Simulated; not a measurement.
Input and command of a calculation (plane waves; scalar-relativistic PAW potentials unless the input names others):

```yaml
crystal:
  lattice:
    - [1.68278268, 0.0, 0.0]
    - [-0.84139134, 1.45733255, 0.0]
    - [0.0, 0.0, 6.6147125]
  atoms:
    - { symbol: W, position: [0.3333333333, 0.6666666667, 0.25] }
    - { symbol: W, position: [0.6666666667, 0.3333333333, 0.75] }
    - { symbol: S, position: [0.3097484252, 0.6430817585, 0.62] }
    - { symbol: S, position: [0.6666666667, 0.3333333333, 0.12] }
    - { symbol: S, position: [0.3333333333, 0.6666666667, 0.88] }
    - { symbol: S, position: [0.6666666667, 0.3333333333, 0.38] }
basis:
  ecutwfc: 420
kpoints:
  mp_grid: { grid: [12, 12, 4] }
hamiltonian:
  xc: lda
scf:
  occupations: { method: gaussian, width: 0.05 }
  max_iter: 50
output:
  forces: true
  eigenvalues: true
  stress: true
```

```bash
dft run input.yaml --threads 2 --pin off --max-ram 5120MiB --backend cpu --events-out ev --progress --plain --runs-dir out
```

Abridged log:
```
Pseudopotentials: kind: paw
Pseudopotential: W, paw, valence charge 14, recommended cutoff 420 eV (normal)
Pseudopotential: S, paw, valence charge 6, recommended cutoff 420 eV (normal)
Functional definition: SPW92
Crystal: 6 atoms, lattice volume = 16.222 Å³
Basis set: ecut = 420 eV, 317 PW (Γ)
Bands: 32, of which v1, the nominal top of the filled ones, is band 26 counted from 1 (25 counted from 0)
Symmetry: 1 space group operations
Space group: P1 (ITA 1), of the structure as read, at distance tolerance 2.5e-5 Å
k-points: 292 of 576 (time reversal used)
Initial density: superposition of atomic densities (neutral atoms: chi_scale 0, normalization atom), corrected by the library's trained network
Initial wavefunctions: pseudopotential atomic-orbital guess
Functional: x = slater, c = lda
SCF iter   1: F=—  HF=-24304.923638 eV  |F-HF|=—  |Δ(HF+E_count)|=         —  Δρ=4.10e0  dr2=5.22e3  ethr=1.77e-3  ⟨swp⟩=70.7  Hψ=268244  notcnv=0  defer=571
SCF iter   2: F=—  HF=-24914.298046 eV  |F-HF|=—  |Δ(HF+E_count)|=    6.09e2  Δρ=4.30e0  dr2=1.03e4  ethr=1.77e-3  ⟨swp⟩=25.6  Hψ=193858  notcnv=0  defer=1630
SCF iter   3: F=—  HF=-23160.814759 eV  |F-HF|=—  |Δ(HF+E_count)|=    1.75e3  Δρ=1.08e0  dr2=5.21e2  ethr=1.77e-3  ⟨swp⟩=16.7  Hψ=122886  notcnv=0  defer=624
SCF iter   4: F=—  HF=-23078.871029 eV  |F-HF|=—  |Δ(HF+E_count)|=    8.19e1  Δρ=2.93e-1  dr2=1.12e1  ethr=1.77e-3  ⟨swp⟩=13.6  Hψ=68639  notcnv=0  defer=743
SCF iter   5: F=—  HF=-23077.676401 eV  |F-HF|=—  |Δ(HF+E_count)|=    1.19e0  Δρ=7.33e-2  dr2=1.07e0  ethr=1.77e-3  ⟨swp⟩=9.7  Hψ=34570  notcnv=0  defer=591
SCF iter   6: F=—  HF=-23077.426504 eV  |F-HF|=—  |Δ(HF+E_count)|=   2.50e-1  Δρ=1.87e-2  dr2=7.89e-2  ethr=1.77e-3  ⟨swp⟩=6.6  Hψ=22648  notcnv=0  defer=469
SCF iter   7: F=—  HF=-23077.418506 eV  |F-HF|=—  |Δ(HF+E_count)|=   8.00e-3  Δρ=5.81e-3  dr2=1.42e-2  ethr=1.52e-4  ⟨swp⟩=5.4  Hψ=21149  notcnv=0  defer=487
SCF iter   8: F=—  HF=-23077.416613 eV  |F-HF|=—  |Δ(HF+E_count)|=   1.89e-3  Δρ=2.21e-3  dr2=2.15e-3  ethr=2.73e-5  ⟨swp⟩=3.2  Hψ=14849  notcnv=0  defer=416
SCF iter   9: F=—  HF=-23077.416334 eV  |F-HF|=—  |Δ(HF+E_count)|=   2.79e-4  Δρ=6.93e-4  dr2=1.32e-4  ethr=4.14e-6  ⟨swp⟩=2.9  Hψ=14574  notcnv=0  defer=389
SCF iter  10: F=—  HF=-23077.416319 eV  |F-HF|=—  |Δ(HF+E_count)|=   1.54e-5  Δρ=2.00e-4  dr2=1.07e-5  ethr=2.54e-7  ⟨swp⟩=3.7  Hψ=19393  notcnv=0  defer=368
SCF iter  11: F=—  HF=-23077.416326 eV  |F-HF|=—  |Δ(HF+E_count)|=   6.63e-6  Δρ=4.87e-5  dr2=5.61e-7  ethr=2.06e-8  ⟨swp⟩=2.8  Hψ=14909  notcnv=0  defer=353
SCF iter  12: F=-23077.416326 eV  HF=-23077.416326 eV  |F-HF|=6.09e-9  |Δ(HF+E_count)|=   9.42e-8  Δρ=8.82e-6  dr2=7.42e-9  ethr=1.92e-10  ⟨swp⟩=27.5  Hψ=90051  notcnv=0
SCF 1 converged in 12 iterations: F = -23077.416326 eV  dr2 = 7.42e-9
SCF converged after 12 iterations
Free energy (F): -23077.416326 eV
Harris-Foulkes:  -23077.416326 eV  (|F-HF|=6.09e-9)
Internal energy: -23077.414357 eV  (E = F + TS)
E sigma→0 (E₀):  -23077.415341 eV
Entropy (-TS):   -0.001969 eV (-0.328 meV/atom)
Fermi energy:    90.419624 eV
--- Forces (eV/Å), atoms counted from 1 ---
  atom   1  W     -0.11667791    -0.10937363    -0.01443424
  atom   2  W     -6.47879954    -9.05961123     1.12885705
  atom   3  S      6.24883515     8.85309800  -300.42395623
  atom   4  S      0.15130085     0.13561039  -299.53311083
  atom   5  S      0.09524916     0.00637661   299.31193118
  atom   6  S      0.10010192     0.17390385   299.53053141
--- Stress (GPa, compression-positive) ---
    11712.849705      56.327901     -52.933490
       56.327901   11528.692484     -73.663717
      -52.933471     -73.663716   11759.970792
  P = ⅓ Tr σ = 11667.1710 GPa (116671.710 kbar)
```

The run was meant for a cell not far from equilibrium. What should be changed?

The fault is a lattice far too small (lattice vectors times 0.529). Setting it back cures it. The run converged all the same, with an energy at zero smearing 110.9 eV/atom above the reference's, pressure 11667.17 GPa, largest force 300.619 eV/Å, no gap on the mesh, so convergence alone doesn't show that an input is right. A reference run of the cell with lattice vectors 3.1800 0.0000 0.0000; -1.5900 2.7540 0.0000; 0.0000 0.0000 12.5000 Å and the atoms in their places converged with pressure -11.38 GPa, largest force 1.559 eV/Å, gap on the mesh 0.91 eV.

It took 45 s on 2 threads of Arm Neoverse V1, with other jobs on the host, peak memory 0.39 GiB.